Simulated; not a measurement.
# All-electron card of BrCl

```
Br Cl
1.0
     4.02554   -2.51507    0.00000
     4.02554    2.51507    0.00000
     0.00000    0.00000    7.82112
Br Cl
2 2
Direct
  0.00614 0.99386 0.62652
  0.99386 0.00614 0.12652
  0.71749 0.28251 0.37348
  0.28251 0.71749 0.87348
```

Atoms are numbered in the order listed.

The cell is the one relaxed in the Materials Project (mp-1066781), not relaxed further here; entries there can be hypothetical.

Methods: DFT, r2SCAN, all-electron LAPW, scalar-relativistic; DFT, r2SCAN, PAW with the program's default frozen-core files, scalar-relativistic; DFT, r2SCAN, all-electron PAW with datasets made for the crystal, scalar-relativistic.

For LAPW: a Γ-centred 7×7×4 k mesh, Fermi–Dirac smearing of 0.02 eV, basis error target 1 meV/atom, no spin polarisation. PAW takes a cutoff of 500 eV at this cell (files made with PBE, cores remade for this functional). The crystal-made all-electron datasets (AE datasets) take a cutoff of 280 eV at this cell. The runs share mesh, smearing and spin set-up. Values come from LAPW unless marked.

```
Band gap                                                                                                               : 2.09 eV, indirect from Y (0.5, 0.5, 0) to the line Γ–Z (0, 0, -0.5)
Stress xx, yy, zz (compression positive)                                                                               : -0.46, -0.60, -1.06 GPa
Smallest direct gap on the path                                                                                        : 2.16 eV
Field gradients Vzz (crystal-made datasets)                                                                            : Br1 127.4 (η = 0.08), Cl3 -26.44 (η = 0.66) in 10²¹ V/m²
Löwdin charges (with 0.13 e of the cell spilling out of the atomic basis, so their sizes and signs hang on that basis) : Br1 0.12, Cl3 -0.05 e
Pressure at this cell                                                                                                  : -7.1 kbar
Volume per atom                                                                                                        : 39.59 Å³
```

Q: Largest force: what does the calculation give?

A: 0.00185 Ha/bohr on Cl3.

Q: Predict this quantity. Bader charges (from the PAW run).

A: Br1 +0.19, Cl3 -0.19 e.

Time and hardware: 3 timed runs behind this (inputs of 4 atoms) needed 44 to 99 s of wall time each, on one thread of Intel Xeon 6975P-C (Granite Rapids). Launch command: `dft run input.yaml --threads 1 --pin off --max-ram 4096MiB --backend cpu --events-out ev --progress --plain --runs-dir out`. The hosts were shared, and the program was a development build.
